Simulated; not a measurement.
Calculated ¹²¹Sb nuclear quadrupole resonance for Ba3Sr3Sb2N2

Cell: a Materials Project structure (computed, not necessarily an observed phase), taken as it stands.

```cif
data_Ba3Sr3Sb2N2
_symmetry_space_group_name_H-M 'P6_3/mmc'
_symmetry_Int_Tables_number 194
_cell_length_a 7.5468
_cell_length_b 7.5468
_cell_length_c 12.7165
_cell_angle_alpha 90.000
_cell_angle_beta 90.000
_cell_angle_gamma 120.000
loop_
_atom_site_label
_atom_site_type_symbol
_atom_site_symmetry_multiplicity
_atom_site_Wyckoff_symbol
_atom_site_fract_x
_atom_site_fract_y
_atom_site_fract_z
Ba Ba 6 h 0.1727 0.3454 0.2500
Sr Sr 6 g 0.5000 0.0000 0.0000
Sb13 Sb 2 a 0.0000 0.0000 0.0000
Sb15 Sb 2 d 0.3333 0.6667 0.7500
N N 4 f 0.3333 0.6667 0.1127
```

One atom of each set is listed.

Computed with an electronic-structure code: DFT, r2SCAN, plane waves and PAW, scalar-relativistic, 500 eV cutoff, Γ-centred 5×5×3 k-points, Fermi–Dirac smearing 0.02 eV.

¹²¹Sb: I = 5/2, Q = -543.0 mb (year-2017 value). Static lattice, zero field.

Problem. At which frequencies do the ¹²¹Sb NQR lines lie?

Solution. For I = 5/2 and η = 0 the lines are 3|C_Q|/20 and twice that; η pulls their ratio below 2.

```tsv
site	atoms	V_zz (10²¹ V/m²)	C_Q (MHz)	η	line frequencies (MHz)
Sb13	2	-6.10	80.1	0.00	12.0, 24.0
Sb15	2	8.07	-106	0.00	15.9, 31.8
```

Problem. And for ¹²³Sb (I = 7/2, Q = -692.0 mb) on Sb15?

Solution. C_Q scales with Q to -135 MHz, with lines at 9.65, 19.3, 28.9 MHz.

An axis of threefold or higher order runs through Sb13 and Sb15, so V_zz lies along it and η is zero.

Without spin–orbit coupling (the program notes it for Ba, Sb and Sr) the gradients can shift by some per cent, and by up to a factor of two, as the program warns. With these PAW files V_zz is typically within 2 to 3 % of all-electron values, but misses above 10 % occur on Sb.

Hardware: 1 thread of Arm Neoverse V1 (aarch64; 8 cores open to the job, memory cap 2.5 GiB, no GPU), a shared host with a load of 1.8 a core. Wall time 3.2 min, CPU time 3.2 min, peak memory 2.1 GiB.
